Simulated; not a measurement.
Crystal: LiO.

```
O Li
1.0
     2.53812    0.00000    0.00000
     0.00000    2.53812    0.00000
     0.00000    0.00000    2.53812
O Li
1 1
Direct
  0.00000 0.00000 0.00000
  0.50000 0.50000 0.50000
```

The cell comes from a database or a generator and needn't be the stable form of this composition.

| Item | Value |
| --- | --- |
| Program | unnamed code |
| Task | relaxation of cell and atoms |
| Functional | PBEsol0 |
| Potentials or basis | built-in PAW |
| Cutoff | 420 eV (not typed: the program's choice for these potentials) |
| k mesh | 5 × 5 × 5 |
| Occupations | fermi-dirac, width 0.05 eV |
| Spin | no spin polarisation |

At the start: volume 8.18 Å³/atom.

Task: How do energy, volume and symmetry change on relaxing?

Result: It ends after 8 steps and the volume is 6.98 Å³/atom (-14.6 %); space group Pm-3m (No. 221, to 0.05 Å).

The path:
| step | energy change (eV) | largest force (eV/Å) | volume (Å³) |
| --- | --- | --- | --- |
| 1 | 0.0000 | 0.0000 | 16.35 |
| 2 | -0.0766 | 0.0000 | 15.28 |
| 3 | -0.1155 | 0.0000 | 13.75 |
| 4 | -0.1163 | 0.0000 | 14.08 |
| 5 | -0.1165 | 0.0000 | 14.04 |
| 6 | -0.1132 | 0.0000 | 14.04 |
| 7 | -0.1137 | 0.0000 | 13.96 |
| 8 | -0.1131 | 0.0000 | 13.96 |

Final structure:
```cif
data_structure
_symmetry_space_group_name_H-M 'P 1'
_symmetry_Int_Tables_number 1
_cell_length_a 2.4078
_cell_length_b 2.4078
_cell_length_c 2.4078
_cell_angle_alpha 90.000
_cell_angle_beta 90.000
_cell_angle_gamma 90.000
_cell_volume 13.96
loop_
_atom_site_label
_atom_site_type_symbol
_atom_site_fract_x
_atom_site_fract_y
_atom_site_fract_z
_atom_site_occupancy
O1 O 0.00000 0.00000 0.00000 1
Li1 Li 0.50000 0.50000 0.50000 1
```

Caveat: the k mesh is coarse (spacing up to 0.50 Å⁻¹), so the values aren't converged, least of all with exact exchange; the plane-wave basis is chosen anew once the cell has moved, so the energies of steps on either side of that aren't comparable; the pressure holds a Pulay correction of +0.7 GPa for the finite cutoff; an odd number of electrons without spin polarisation forces a metal; a magnetic or distorted state may lie lower; the PAW data sets come from PBE, with cores solved anew for the run's functional, which leaves a small shift of forces and pressure.

A run of the PBEsol0 cell relaxation behind this (2 atoms in its input) took 17 s (wall time) on 2 threads of Arm Neoverse V2, with a peak memory of 0.44 GiB. Launch command: `dft run input.yaml --threads 2 --pin off --max-ram 5632MiB --backend cpu --events-out ev --progress --plain --runs-dir out`. The host was shared, and the program was a development build.
